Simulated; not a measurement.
# Nb2N (P-3m1): a series of runs, part 2 of 2

The steps go on from the part before.

## Step 4: Relaxation of cell and atoms, PBEsol, target pressure 5 GPa, at which the enthalpy is minimised

Contents of input.yaml:

```yaml
crystal:
  lattice:
    - [3.1574200603, 0.0, 0.0]
    - [-1.5787100301, 2.7344059826, 0.0]
    - [0.0, 0.0, 4.856693]
  atoms:
    - { symbol: Nb, position: [0.3333333333, 0.6666666667, 0.74758] }
    - { symbol: Nb, position: [0.6666666667, 0.3333333333, 0.25242] }
    - { symbol: "N", position: [0.0, 0.0, 0.5] }
hamiltonian:
  xc: pbesol
  pseudopotentials: { kind: paw }
kpoints:
  mp_grid: { grid: [10, 10, 6] }
scf:
  occupations: { method: fermi_dirac, width: 0.05 }
output:
  forces: true
  stress: true
  eigenvalues: true
relax:
  f_tol: 0.01
  max_steps: 40
  cell: { stress_tol: 0.05, p_target: 5.0 }
```

Potentials or basis: built-in PAW.

Command:

```bash
$ dft run input.yaml --threads 2 --pin off --max-ram 5632MiB --backend cpu --events-out ev --progress --plain --runs-dir out
```

What it wrote:

```text
Warning: RAYON_NUM_THREADS=2 ignored (pool sized by the plan → 2); use --threads N
Engine: dft, aarch64-unknown-linux-gnu
Pseudopotentials: kind: paw
Pseudopotential: Nb, paw, valence charge 13, recommended cutoff 420 eV (normal), Nb.paw
Pseudopotential: N, paw, valence charge 5, recommended cutoff 420 eV (normal), N.paw
Functional definition: PBEsol
  exchange = pbesol_x
  correlation = pbesol_c
Crystal: 3 atoms, lattice volume = 41.931 Å³
Basis set: ecut = 420 eV, 797 PW (Γ), exchange–correlation on 48×48×72 points (8 copies of the dense FFT grid, shifted against one another)
Bands: 20, of which v1, the nominal top of the filled ones, is band 16 counted from 1 (15 counted from 0)
[... 165 lines left out ...]
       -0.000000       0.000000       4.999879
  P = ⅓ Tr σ = 4.9994 GPa (49.994 kbar)
--- Band table (eV; the first three rows and the last of 72) ---
  k-point 0: bands = ["-36.3785", "-36.1630", "-13.1593", "-12.1602", "-12.1602", "-11.9944", "-11.9944", "-11.8189", "2.5587", "11.3222", "12.8965", "12.8965", "15.7174", "18.4825", "18.5913", "18.5913", "19.0510", "19.0510", "19.6574", "20.2329"]
  k-point 1: bands = ["-36.3649", "-36.1772", "-13.0812", "-12.1492", "-12.1492", "-12.0056", "-12.0056", "-11.9113", "2.6059", "11.2669", "12.8524", "12.8524", "15.9219", "18.0888", "18.3080", "18.3080", "19.3589", "19.3589", "20.1133", "20.6249"]
  k-point 2: bands = ["-36.3282", "-36.2149", "-12.8702", "-12.1506", "-12.1192", "-12.1192", "-12.0360", "-12.0360", "2.7011", "11.1575", "12.7686", "12.7686", "16.4301", "17.5519", "17.9217", "17.9217", "20.1650", "20.1650", "20.7163", "21.2251"]
  k-point 71: bands = ["-36.1701", "-36.1651", "-12.9185", "-12.8690", "-12.7030", "-12.5397", "-12.0403", "-12.0310", "3.0183", "11.9707", "12.1197", "13.0394", "17.0051", "17.4923", "17.4979", "18.9211", "19.2141", "20.2900", "22.5582", "23.0800"]
--- Relaxed structure (7 steps of the walk, 6 accepted, 2 SCFs on fresh bases) ---
  F+E_penalty+E_count = -9372.19954172 eV   max|allowed force component| = 1.037e-4 eV/Å   (the final SCF, on the basis selected at the relaxed cell)
  cell:  # Å, volume = 39.5598 Å³
    - [3.0945670157026295, -2.8292870325200974e-11, -7.639010467154286e-18]
    - [-1.5472835078268123, 2.679973649326022, -4.031510633986913e-29]
    - [-1.1750203632926232e-17, -6.783983230431256e-18, 4.770058481066632]
  atoms:
    - { symbol: Nb, position: [0.3333333333333333, 0.6666666666666667, 0.7472567174426406] }
    - { symbol: Nb, position: [0.6666666666666666, 0.33333333333333337, 0.25274328255735956] }
    - { symbol: N, position: [3.851859888774472e-34, -3.851859888774472e-34, 0.5] }
```

It took 14 s on 2 threads of Arm Neoverse V2, shared host; peak memory 0.36 GiB.

Results:

| Item | Value |
| --- | --- |
| Free energy | -9372.1995 eV |
| Relaxed volume | 13.19 Å³/atom |
| Relaxed cell | a = 3.095 Å, b = 3.095 Å, c = 4.770 Å, α = 90.00°, β = 90.00°, γ = 120.00° |
| Space group after relaxing (to 0.05 Å) | P-3m1 (No. 164) |
| Energy change on relaxing (the enthalpy is what falls) | -15.3 meV/atom |
| Ionic steps | 8 |
| Pressure after relaxing | 5.0 GPa |
| Band gap on the k mesh | none (metal or under the smearing width) |

The path:
```tsv
step	energy change (eV)	largest force (eV/Å)	volume (Å³)
1	0.0000	0.5011	41.93
2	-0.0509	0.3403	39.91
3	-0.0512	0.0607	39.66
4	-0.0491	0.0028	39.58
5	-0.0490	0.0000	39.57
6	-0.0463	0.0000	39.57
7	-0.0459	0.0001	39.56
8	-0.0459	0.0001	39.56
```

Final structure:
```cif
data_structure
_symmetry_space_group_name_H-M 'P 1'
_symmetry_Int_Tables_number 1
_cell_length_a 3.0946
_cell_length_b 3.0946
_cell_length_c 4.7701
_cell_angle_alpha 90.000
_cell_angle_beta 90.000
_cell_angle_gamma 120.000
_cell_volume 39.56
loop_
_atom_site_label
_atom_site_type_symbol
_atom_site_fract_x
_atom_site_fract_y
_atom_site_fract_z
_atom_site_occupancy
Nb1 Nb 0.33333 0.66667 0.74726 1
Nb2 Nb 0.66667 0.33333 0.25274 1
N1 N 0.00000 0.00000 0.50000 1
```

Caveat: the plane-wave basis is chosen anew once the cell has moved, so the energies of steps on either side of that aren't comparable; the PAW data sets come from PBE, with cores solved anew for the run's functional, which leaves a small shift of forces and pressure.

## Step 5: Relaxation of cell and atoms, PBEsol, target pressure 10 GPa, at which the enthalpy is minimised

Changes to input.yaml since step 4:

```diff
@@ -20,2 +20,6 @@
   eigenvalues: true
+  write_density: true
+  write_potential: true
+  elf: true
+  volumetric_format: npy
 relax:
@@ -23,2 +27,2 @@
   max_steps: 40
-  cell: { stress_tol: 0.05, p_target: 5.0 }
+  cell: { stress_tol: 0.05, p_target: 10.0 }
```

Command:

```bash
$ dft run input.yaml --threads 2 --pin off --max-ram 5632MiB --backend cpu --events-out ev --progress --plain --runs-dir out
```

Wall time 14 s (2 threads of Arm Neoverse V2, shared host); peak memory 0.37 GiB.

The run converged. Its results:

```yaml
Free_energy: -9372.1674 eV
Relaxed_volume: 12.96 Å³/atom
Relaxed_cell: a = 3.076 Å, b = 3.076 Å, c = 4.744 Å, α = 90.00°, β = 90.00°, γ = 120.00°
Space_group_after_relaxing_to_0.05_Å: P-3m1 (No. 164)
Energy_change_on_relaxing_the_enthalpy_is_what_falls: -4.6 meV/atom
Ionic_steps: 9
Pressure_after_relaxing: 10.0 GPa
Band_gap_on_the_k_mesh: none (metal or under the smearing width)
```

The path:
| step | energy change (eV) | largest force (eV/Å) | volume (Å³) |
| --- | --- | --- | --- |
| 1 | 0.0000 | 0.5011 | 41.93 |
| 2 | 0.3123 | 1.2835 | 36.64 |
| 3 | -0.0301 | 0.2206 | 39.18 |
| 4 | -0.0197 | 0.0139 | 38.92 |
| 5 | -0.0178 | 0.0103 | 38.88 |
| 6 | -0.0180 | 0.0008 | 38.89 |
| 7 | -0.0148 | 0.0008 | 38.89 |
| 8 | -0.0138 | 0.0000 | 38.87 |
| 9 | -0.0138 | 0.0000 | 38.87 |

Final structure:
```yaml
crystal:
  lattice:
    - [3.07590, 0.00000, 0.00000]
    - [-1.53795, 2.66381, 0.00000]
    - [0.00000, 0.00000, 4.74411]
  atoms:
    - { symbol: Nb, position: [0.33333, 0.66667, 0.74834] }
    - { symbol: Nb, position: [0.66667, 0.33333, 0.25166] }
    - { symbol: N, position: [0.00000, 0.00000, 0.50000] }
```

Levels at points of the mesh, in eV from the Fermi level:
```tsv
k point	band 11	band 12	band 13	band 14	band 15	band 16	band 17	band 18	band 19	band 20
(0.00, 0.00, 0.00)	-6.10	-6.10	-3.21	-0.49	-0.34	-0.34	0.10	0.10	0.69	1.28
(0.00, 0.00, -0.50)	-6.28	-6.28	-2.15	-1.74	-1.19	-1.19	1.97	1.97	2.05	2.53
(0.00, -0.50, 0.00)	-6.22	-6.03	-4.31	-2.06	-0.81	1.81	2.11	3.48	3.49	4.07
(0.00, -0.50, -0.50)	-6.27	-5.93	-3.11	-1.51	-1.24	0.30	0.78	2.76	3.15	3.55
```

Caveat: the plane-wave basis is chosen anew once the cell has moved, so the energies of steps on either side of that aren't comparable; the PAW data sets come from PBE, with cores solved anew for the run's functional, which leaves a small shift of forces and pressure.

## Step 6: Overview

| cell | target pressure (GPa) | gap on the mesh (eV) | pressure (GPa) |
| --- | --- | --- | --- |
| relaxed | - | none | 0.0 |
| relaxed to 2 GPa | 2 | none | 2.0 |
| relaxed to 5 GPa | 5 | none | 5.0 |
| relaxed to 10 GPa | 10 | none | 10.0 |

Alike in all rows: task relaxation of cell and atoms; level PBEsol; potentials or basis built-in PAW; no spin polarisation; k mesh 10 × 10 × 6; cutoff (eV) 420; smearing fermi-dirac 0.05 eV.

Caveats: the plane-wave basis is chosen anew once the cell has moved, so the energies of steps on either side of that aren't comparable; the PAW data sets come from PBE, with cores solved anew for the run's functional, which leaves a small shift of forces and pressure.

Total energies depend on the potentials used, so only differences within one code and one set of settings carry meaning.
